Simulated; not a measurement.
# ¹¹⁹Sn Mössbauer parameters in SnP2O7

Cell: a COD entry, its atoms then relaxed with PBE in this cell.

```cif
data_SnP2O7
_symmetry_space_group_name_H-M 'Pa-3'
_symmetry_Int_Tables_number 205
_cell_length_a 8.2500
_cell_length_b 8.2500
_cell_length_c 8.2500
_cell_angle_alpha 90.000
_cell_angle_beta 90.000
_cell_angle_gamma 90.000
loop_
_atom_site_label
_atom_site_type_symbol
_atom_site_symmetry_multiplicity
_atom_site_Wyckoff_symbol
_atom_site_fract_x
_atom_site_fract_y
_atom_site_fract_z
Sn Sn 4 a 0.0000 0.0000 0.0000
P P 8 c 0.3883 0.3883 0.3883
O13 O 4 b 0.5000 0.5000 0.5000
O17 O 24 d 0.4509 0.2160 0.3959
```

One atom of each set is listed.

All values are calculated (DFT, PBE, plane waves and PAW, scalar-relativistic, 420 eV cutoff, Γ-centred 3×3×3 k-points, Fermi–Dirac smearing 0.02 eV), not measured.

Isomer shifts (against SnO₂) follow from the electron density at the nucleus, δ = α(ρ − ρ₀), with α = 0.099 mm s⁻¹ a₀³ and ρ₀ = 183191.44 a₀⁻³ from a line fitted to 8 measured compounds at this level of theory (rms miss 0.12 mm/s). ΔE_Q = ½eQV_zz(1 + η²/3)^½ with Q = -0.132 b for the 23.9 keV state.

Problem. Give the isomer shift and quadrupole splitting of each Sn site.

Solution. 

| site | atoms | first shell | ρ − ρ₀ (a₀⁻³) | δ (mm/s) | ΔE_Q (mm/s) | η |
| --- | --- | --- | --- | --- | --- | --- |
| Sn | 4 | 6 O at 2.02 Å | -5.4 | -0.53 | 0.28 | 0.00 |

The shift of Sn is typical of Sn(IV) in an ionic setting.

Without spin–orbit coupling (the program notes it for Sn) the gradients can shift by some per cent, and by up to a factor of two, as the program warns. The database positions were far from equilibrium, so the relaxed structure may not be the compound's real one. Shifts outside the range of the fitted compounds (-0.5 to 3.2 mm/s for Sn) are extrapolations.

The run behind this (40 atoms in its input) needed 5.2 min (wall time) on one thread of AMD EPYC 7R43 (Zen 3). Command: `dft run input.yaml --threads 1 --pin off --max-ram 3072MiB --backend cpu --events-out ev --progress --plain --runs-dir out`. The host was shared, so the time is rough. The program was a development build.
